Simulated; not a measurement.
Structure search for ErBi

Theory: DFT PBE, scalar-relativistic, plane waves, PAW, and for the lanthanide a 4f-in-core norm-conserving potential. Settings: cutoff 770 eV, Γ-centred meshes spaced at most about 0.3 Å⁻¹, and about 0.25 Å⁻¹ or finer for metals (2π included), Gaussian smearing. No spin polarisation.

The zero of energy is the elements' standard structures at the same level; no fitted shifts are applied.

These are static total energies at zero pressure. Only the structures computed here compete, so a lower one can exist. These runs have no spin–orbit coupling, which can matter for Bi.

Invented guesses and database cells were relaxed alike, and ends that match in structure were merged. ΔE counts from the first row. Coordination counts all near atoms (those within 1.25 times the shortest distance at each site; a plus sign parts nearer from farther groups). The ends were matched against large subsets of the Crystallography Open Database and the Materials Project, so a missing match doesn't prove that a structure is unreported.

```csv
#,reached from,type and space group,atoms,Å³/atom,coordination,ΔE (meV/atom),gap on mesh (eV),in databases,checks
1,a Materials Project cell,"rock salt, Fm-3m (No. 225)",2,30.9,"Er 6, Bi 6",0,0.00,"Materials Project, matches COD",no imaginary mode at Γ (other wave vectors untested)
2,TePd type (P6_3/mmc),"nickel arsenide, P6_3/mmc (No. 194)",4,31.8,"Er 6+2, Bi 6",32,0.00,no match,-
3,TmAg type (Pm-3m),"caesium chloride, Pm-3m (No. 221)",2,28.8,"Er 8+6, Bi 8+6",278,0.00,no match,-
4,random cell,"NaTl (B32), Fd-3m (No. 227)",4,29.5,"Er 8+6, Bi 8+6",689,0.00,no match,-
```

The lowest: Space group Fm-3m (No. 225), cubic, a = 6.277 Å. Er has 6 Bi at 3.14 Å; Bi is surrounded by 6 Er at 3.14 Å. Its energy over the elements is −0.83 eV/atom. It is a structure that the Crystallography Open Database (COD) lists.

```cif
data_structure
_symmetry_space_group_name_H-M 'Fm-3m'
_symmetry_Int_Tables_number 225
_cell_length_a 6.2766
_cell_length_b 6.2766
_cell_length_c 6.2766
_cell_angle_alpha 90.000
_cell_angle_beta 90.000
_cell_angle_gamma 90.000
_cell_volume 247.27
loop_
_atom_site_label
_atom_site_type_symbol
_atom_site_symmetry_multiplicity
_atom_site_Wyckoff_symbol
_atom_site_fract_x
_atom_site_fract_y
_atom_site_fract_z
_atom_site_occupancy
Er1 Er 4 b 0.50000 0.00000 0.00000 1
Bi1 Bi 4 a 0.00000 0.00000 0.00000 1
```

The second: Space group P6_3/mmc (No. 194), hexagonal, a = 4.431 Å, c = 7.470 Å. Around Er lie 6 Bi at 3.17 Å and 2 Er at 3.73 Å; Bi is surrounded by 6 Er at 3.17 Å. Counting all near atoms, the first has Er 6, Bi 6 and the second has Er 6+2, Bi 6. Cells relaxed within their symmetry can be saddle points.

```cif
data_structure
_symmetry_space_group_name_H-M 'P 1'
_symmetry_Int_Tables_number 1
_cell_length_a 4.4313
_cell_length_b 4.4313
_cell_length_c 7.4697
_cell_angle_alpha 90.000
_cell_angle_beta 90.000
_cell_angle_gamma 120.000
_cell_volume 127.03
loop_
_atom_site_label
_atom_site_type_symbol
_atom_site_fract_x
_atom_site_fract_y
_atom_site_fract_z
_atom_site_occupancy
Er1 Er 0.00000 0.00000 0.00000 1
Er2 Er 0.00000 0.00000 0.50000 1
Bi1 Bi 0.33333 0.66667 0.25000 1
Bi2 Bi 0.66667 0.33333 0.75000 1
```

Some structure types and database cells were kept out of the candidates from the start, so a known form may be missing.

The lanthanide is trivalent by construction, without f bands, f moments or other valences. The reference runs of the other elements, and any phases without the lanthanide, used 420 eV, which shifts energies against them by under 10 meV/atom. The lanthanide's reference is the lowest of its hcp, dhcp and fcc cells.
